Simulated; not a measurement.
Equation of state of ErSb under PBEsol

Symmetry: Fm-3m, No. 225, cubic system. The conventional cell has a = 6.106 Å, b = 6.106 Å, c = 6.106 Å, α = 90.00°, β = 90.00°, γ = 90.00°. Er (site symmetry m-3m) has 6 Sb at 3.05 Å as nearest neighbours. Sb (site symmetry m-3m) has 6 Er at 3.05 Å as nearest neighbours.

The cell was scaled at fixed shape and fractions and run with an electronic-structure code, all-electron LAPW, scalar-relativistic; PBEsol, k mesh 8 × 8 × 8 on the cell of 2 atoms, fermi-dirac occupations of 0.05 eV, collinear spin, ferromagnetic start, no spin-orbit coupling. Energies are those that the program minimises, any entropy of the smearing included. The magnetic state is the one that the start led to, which needn't be the lowest. Plain semilocal runs treat an open f shell poorly.

```csv
V (Å³/atom),energy over the lowest row (meV/atom)
26.7490,27.18
27.3182,13.59
27.8873,4.82
28.4564,0.43
29.0256,0.00
29.5947,?
30.1638,9.52
```

Task: Fit the third-order Birch-Murnaghan form, give V0, B0 and B′, and predict the energy left open.

Result: With y = (V0/V)^(2/3), E = E0 + (9 V0 B0/16) [(y - 1)³ B′ + (y - 1)² (6 - 4y)]. Least squares through the rows shown give V0 = 28.8051 Å³/atom, E0 = -0.28 meV, B0 = 52.95 GPa (1 eV/Å³ = 160.218 GPa) and B′ = 4.04, with a largest miss of 0.01 meV. At V = 29.5947 the form with these constants gives 3.14 meV; the run gave 3.14 meV an atom.

Run time: the PBEsol equation of state behind this (2 atoms in its input) took 12 min (wall time) on 2 threads of Arm Neoverse V2. The host was shared, so the time is rough. The program was a development build.
